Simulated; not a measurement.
# ZrO: energy and pressure over a range of volumes, part 2 of 2

Aim: scale the cell of ZrO up and down at fixed shape and fractional positions, and get the equilibrium volume and bulk modulus with LAPW, PAW and all-electron datasets made for the crystal.

DFT PBE; a database cell (COD). «Crystal datasets» are all-electron PAW datasets made for this crystal.

## Step 7: Volume × 1.02, LAPW

input.yaml

```yaml
crystal:
  lattice:
    - [0.0, 2.3252984591, 2.3252984591]
    - [2.3252984591, 0.0, 2.3252984591]
    - [2.3252984591, 2.3252984591, 0.0]
  atoms:
    - { symbol: Zr, position: [0.0, 0.0, 0.0] }
    - { symbol: O, position: [0.5, 0.5, 0.5] }
kpoints:
  mp_grid: { grid: [10, 10, 10] }
scf:
  occupations: { method: fermi_dirac, width: 0.02 }
hamiltonian:
  xc: pbe
  pseudopotentials: { kind: all_electron, lapw: { basis_error: 0.0005 } }
output:
  forces: true
  stress: true
  eigenvalues: true
```

The program printed (excerpt; [...] marks lines left out):

```text
LAPW: plane waves up to 8.936 Å⁻¹, error target 5.0e-4 eV per atom; small_component_spin mean_spin; O in spheres of 1.091 Å, 6 of its electrons in bands, Dirac shells []; Zr in spheres of 1.234 Å, 30 of its electrons in bands, Dirac shells []
[...]
Pseudopotentials: kind: all_electron
Pseudopotential: Zr, LAPW, valence charge 30, Koelling and Harmon's equation, gaussian nucleus
Pseudopotential: O, LAPW, valence charge 6, Koelling and Harmon's equation, gaussian nucleus
Functional definition: PBE
[...]
Crystal: 2 atoms, lattice volume = 25.146 Å³
Basis set: ecut = 304.227908111556 eV, 307 PW (Γ), exchange–correlation at level 2
Bands: 22, of which v1, the nominal top of the filled ones, is band 18 counted from 1 (17 counted from 0)
Symmetry: 48 space group operations
Space group: Fm-3m (ITA 225), of the structure as read, at distance tolerance 2.9e-5 Å
k-points: 47 of 1000
[...]
the basis was enlarged: its passes take 293.9 KiB over the memory plan, 1 of 1 planned eigensolver slots
[...]
SCF iter   8: F=-99977.530513 eV  HF=-99977.530513 eV  |F-HF|=1.75e-10  |Δ(HF+E_count)|=   1.08e-7  Δρ=8.11e-7  dr2=8.44e-11  ethr=6.60e-10  ⟨swp⟩=2.2  Hψ=3126  notcnv=0
[...]
SCF converged after 8 iterations
Free energy (F): -99977.530513 eV
[...]
E sigma→0 (E₀):  -99977.530032 eV
Entropy (-TS):   -0.000962 eV (-0.481 meV/atom)
Fermi energy:    19.226877 eV
[...]
--- Forces (eV/Å), atoms counted from 1 ---
  atom   1  Zr     0.00000000     0.00000000     0.00000000
  atom   2  O      0.00000000    -0.00000000    -0.00000000
[...]
--- Stress (GPa, compression-positive) ---
       -6.673369       0.000000      -0.000000
        0.000000      -6.673369      -0.000000
       -0.000000      -0.000000      -6.673369
  P = ⅓ Tr σ = -6.6734 GPa (-66.734 kbar)
--- Band table (eV; the first three rows and the last of 47) ---
[... band rows left out ...]
[...]
```

It took 9.7 s on 1 thread, shared host.

Read from it: pressure -6.67 GPa; no gap.

## Step 8: Volume × 1.02, PAW

input.yaml, as its differences from that of step 7:

```diff
@@ -14,3 +14,3 @@
   xc: pbe
-  pseudopotentials: { kind: all_electron, lapw: { basis_error: 0.0005 } }
+  pseudopotentials: { kind: paw }
 output:
@@ -19 +19,2 @@
   eigenvalues: true
+  efg: { contact_densities: true }
```

The program printed (excerpt; [...] marks lines left out):

```text
Zr: output.efg is read without spin–orbit coupling, which moves field gradients at and beside such atoms by some per cent and up to a factor of two; PAW files take it under magnetization.noncollinear and magnetization.spin_orbit
[...]
[... 4 set-up lines as earlier in the session ...]
[...]
Crystal: 2 atoms, lattice volume = 25.146 Å³
Basis set: ecut = 420 eV, 531 PW (Γ), exchange–correlation on 48×48×48 points (8 copies of the dense FFT grid, shifted against one another)
Bands: 13, of which v1, the nominal top of the filled ones, is band 9 counted from 1 (8 counted from 0)
[... 2 set-up lines as earlier in the session ...]
k-points: 47 of 1000
[...]
--- Forces (eV/Å), atoms counted from 1 ---
  atom   1  Zr    -0.00000000    -0.00000000    -0.00000000
  atom   2  O      0.00000000     0.00000000    -0.00000000
[...]
--- Stress (GPa, compression-positive) ---
       -6.699832      -0.000000       0.000000
       -0.000000      -6.699832      -0.000000
        0.000000       0.000000      -6.699832
  P = ⅓ Tr σ = -6.6998 GPa (-66.998 kbar)
--- PAW observables at the nuclei: V_zz in 10²¹ V/m², potentials from the cell's mean, atoms counted from 1 ---
  atom   1  Zr V_zz =    -0.000000   η = 0.0000   by run symmetry: forbidden
            electrostatic potential = -5930.209189 V   contact ρ = 490502.324926 e/Å³
  atom   2  O  V_zz =    +0.000000   η = 0.0000   by run symmetry: forbidden
            electrostatic potential = -629.968895 V   contact ρ = 2156.679360 e/Å³
--- Band table (eV; the first three rows and the last of 47) ---
  k-point 0: bands = ["-32.6354", "-10.3138", "-10.3138", "-10.3138", "-3.9555", "11.7642", "11.7642", "11.7642", "16.6242", "16.6242", "16.6242", "16.6782", "18.5878"]
[...]
```

Run time: 2.5 s. Hardware: 1 thread, shared host.

Result: pressure -6.70 GPa; no gap.

## Step 9: Volume × 1.06, LAPW

input.yaml

```yaml
crystal:
  lattice:
    - [0.0, 2.3553056198, 2.3553056198]
    - [2.3553056198, 0.0, 2.3553056198]
    - [2.3553056198, 2.3553056198, 0.0]
  atoms:
    - { symbol: Zr, position: [0.0, 0.0, 0.0] }
    - { symbol: O, position: [0.5, 0.5, 0.5] }
kpoints:
  mp_grid: { grid: [10, 10, 10] }
scf:
  occupations: { method: fermi_dirac, width: 0.02 }
hamiltonian:
  xc: pbe
  pseudopotentials: { kind: all_electron, lapw: { basis_error: 0.0005 } }
output:
  forces: true
  stress: true
  eigenvalues: true
```

The program printed (excerpt; [...] marks lines left out):

```text
LAPW: plane waves up to 8.825 Å⁻¹, error target 5.0e-4 eV per atom; small_component_spin mean_spin; O in spheres of 1.104 Å, 6 of its electrons in bands, Dirac shells []; Zr in spheres of 1.251 Å, 30 of its electrons in bands, Dirac shells []
[...]
[... 4 set-up lines as earlier in the session ...]
[...]
Crystal: 2 atoms, lattice volume = 26.132 Å³
Basis set: ecut = 296.71750600793644 eV, 307 PW (Γ), exchange–correlation at level 2
Bands: 22, of which v1, the nominal top of the filled ones, is band 18 counted from 1 (17 counted from 0)
[... 1 set-up line as earlier in the session ...]
Space group: Fm-3m (ITA 225), of the structure as read, at distance tolerance 3.0e-5 Å
k-points: 47 of 1000
[...]
the basis was enlarged: its passes take 296.1 KiB over the memory plan, 1 of 1 planned eigensolver slots
[...]
SCF iter   8: F=-99977.470377 eV  HF=-99977.470377 eV  |F-HF|=5.49e-9  |Δ(HF+E_count)|=   4.86e-8  Δρ=2.64e-6  dr2=1.99e-9  ethr=3.19e-10  ⟨swp⟩=2.1  Hψ=3146  notcnv=0
[...]
SCF converged after 8 iterations
Free energy (F): -99977.470377 eV
[...]
E sigma→0 (E₀):  -99977.469780 eV
Entropy (-TS):   -0.001194 eV (-0.597 meV/atom)
Fermi energy:    18.419182 eV
[...]
--- Forces (eV/Å), atoms counted from 1 ---
  atom   1  Zr     0.00000000     0.00000000    -0.00000000
  atom   2  O      0.00000000    -0.00000000     0.00000000
[...]
--- Stress (GPa, compression-positive) ---
      -12.484818       0.000000      -0.000000
        0.000000     -12.484818      -0.000000
       -0.000000      -0.000000     -12.484818
  P = ⅓ Tr σ = -12.4848 GPa (-124.848 kbar)
--- Band table (eV; the first three rows and the last of 47) ---
[... band rows left out ...]
[...]
```

Run time: 10 s. Hardware: 1 thread, shared host.

Result: pressure -12.48 GPa; no gap.

## Step 10: Volume × 1.06, PAW

input.yaml, as its differences from that of step 9:

```diff
@@ -14,3 +14,3 @@
   xc: pbe
-  pseudopotentials: { kind: all_electron, lapw: { basis_error: 0.0005 } }
+  pseudopotentials: { kind: paw }
 output:
@@ -19 +19,2 @@
   eigenvalues: true
+  efg: { contact_densities: true }
```

The program printed (excerpt; [...] marks lines left out):

```text
Zr: output.efg is read without spin–orbit coupling, which moves field gradients at and beside such atoms by some per cent and up to a factor of two; PAW files take it under magnetization.noncollinear and magnetization.spin_orbit
[...]
[... 4 set-up lines as earlier in the session ...]
[...]
Crystal: 2 atoms, lattice volume = 26.132 Å³
Basis set: ecut = 420 eV, 531 PW (Γ), exchange–correlation on 48×48×48 points (8 copies of the dense FFT grid, shifted against one another)
Bands: 13, of which v1, the nominal top of the filled ones, is band 9 counted from 1 (8 counted from 0)
[... 2 set-up lines as earlier in the session ...]
k-points: 47 of 1000
[...]
--- Forces (eV/Å), atoms counted from 1 ---
  atom   1  Zr    -0.00000000    -0.00000000    -0.00000000
  atom   2  O      0.00000000    -0.00000000     0.00000000
[...]
--- Stress (GPa, compression-positive) ---
      -12.510899       0.000000       0.000000
        0.000000     -12.510899       0.000000
       -0.000000       0.000000     -12.510899
  P = ⅓ Tr σ = -12.5109 GPa (-125.109 kbar)
--- PAW observables at the nuclei: V_zz in 10²¹ V/m², potentials from the cell's mean, atoms counted from 1 ---
  atom   1  Zr V_zz =    +0.000000   η = 0.0000   by run symmetry: forbidden
            electrostatic potential = -5929.260099 V   contact ρ = 490502.691931 e/Å³
  atom   2  O  V_zz =    +0.000000   η = 0.0000   by run symmetry: forbidden
            electrostatic potential = -629.260659 V   contact ρ = 2157.028956 e/Å³
--- Band table (eV; the first three rows and the last of 47) ---
  k-point 0: bands = ["-33.4257", "-11.1349", "-11.1349", "-11.1349", "-4.4532", "11.1909", "11.1909", "11.1909", "15.7481", "15.9435", "15.9435", "15.9435", "17.8137"]
[...]
```

Wall time 2.7 s (1 thread, shared host).

In short: pressure -12.51 GPa; no gap.

## Step 11: Volume × 1.06, crystal datasets

input.yaml, as its differences from that of step 10:

```diff
@@ -14,3 +14,3 @@
   xc: pbe
-  pseudopotentials: { kind: paw }
+  pseudopotentials: { kind: all_electron, datasets: crystal }
 output:
```

The program printed (excerpt; [...] marks lines left out):

```text
[...]
band count auto-derived: 15 (N_el = 18.0; filled up to band 9; 13 by the electrons, moments and atoms)
Zr: output.efg is read without spin–orbit coupling, which moves field gradients at and beside such atoms by some per cent and up to a factor of two; PAW files take it under magnetization.noncollinear and magnetization.spin_orbit
[...]
[... 1 set-up line as earlier in the session ...]
Pseudopotential: Zr, paw, valence charge 12, recommended cutoff 300 eV (normal), Koelling and Harmon's equation, gaussian nucleus
Pseudopotential: O, paw, valence charge 6, recommended cutoff 300 eV (normal), Koelling and Harmon's equation, gaussian nucleus
[... 1 set-up line as earlier in the session ...]
[...]
Crystal: 2 atoms, lattice volume = 26.132 Å³
Basis set: ecut = 300 eV, 331 PW (Γ), exchange–correlation on 40×40×40 points (8 copies of the dense FFT grid, shifted against one another)
[...]
--- Forces (eV/Å), atoms counted from 1 ---
  atom   1  Zr    -0.00000000    -0.00000000    -0.00000000
  atom   2  O      0.00000000    -0.00000000     0.00000000
[...]
--- Stress (GPa, compression-positive) ---
      -12.484398       0.000000       0.000000
        0.000000     -12.484398       0.000000
        0.000000       0.000000     -12.484398
  P = ⅓ Tr σ = -12.4844 GPa (-124.844 kbar)
--- PAW observables at the nuclei: V_zz in 10²¹ V/m², potentials from the cell's mean, atoms counted from 1 ---
  atom   1  Zr V_zz =    -0.000000   η = 0.0000   by run symmetry: forbidden
            electrostatic potential = -5929.288730 V   contact ρ = 490569.551552 e/Å³
  atom   2  O  V_zz =    +0.000000   η = 0.0000   by run symmetry: forbidden
            electrostatic potential = -629.320604 V   contact ρ = 2157.553583 e/Å³
--- Band table (eV; the first three rows and the last of 47) ---
  k-point 0: bands = ["-31.8285", "-9.5381", "-9.5381", "-9.5381", "-2.8547", "12.7886", "12.7886", "12.7886", "17.3454", "17.5384", "17.5384", "17.5384", "19.4076"]
[...]
```

Run time: 5.7 s. Hardware: 1 thread, shared host.

In short: pressure -12.48 GPa; no gap.

## Step 12: Fits

The rows at scale 1 come from earlier runs of the unscaled cell with the same settings.

| method | volume (Å³/atom) | F above the lowest (meV/atom) | pressure (GPa) |
| --- | --- | --- | --- |
| LAPW | 11.593 | 16.0 | 9.57 |
| LAPW | 12.080 | 0.0 | 1.09 |
| LAPW | 12.326 | 1.5 | -3.01 |
| LAPW | 12.573 | 9.0 | -6.67 |
| LAPW | 13.066 | 39.1 | -12.48 |
| PAW | 11.593 | 15.9 | 9.57 |
| PAW | 12.080 | 0.0 | 1.08 |
| PAW | 12.326 | 1.6 | -3.03 |
| PAW | 12.573 | 9.1 | -6.70 |
| PAW | 13.066 | 39.2 | -12.51 |
| crystal datasets | 11.593 | – | 9.57 |
| crystal datasets | 12.326 | – | -3.01 |
| crystal datasets | 13.066 | – | -12.48 |

## Step 13: Summary of results

The summary covers parts 1 to 2.

| quantity | value |
| --- | --- |
| equilibrium volume (LAPW) | 12.134 Å³/atom |
| bulk modulus (LAPW) | 194 GPa |
| its pressure derivative (LAPW) | 3.6 |
| equilibrium volume (PAW) | 12.133 Å³/atom |
| bulk modulus (PAW) | 195 GPa |
| its pressure derivative (PAW) | 3.7 |

By LAPW, the pressure vanishes at 12.13 Å³/atom (-1.6 % from the starting cell) and the bulk modulus there is 194 GPa (Birch-Murnaghan, third order). PAW's volume lies less than 0.01 % and its modulus +0.2 % from LAPW's. No thermal or zero-point expansion is included.
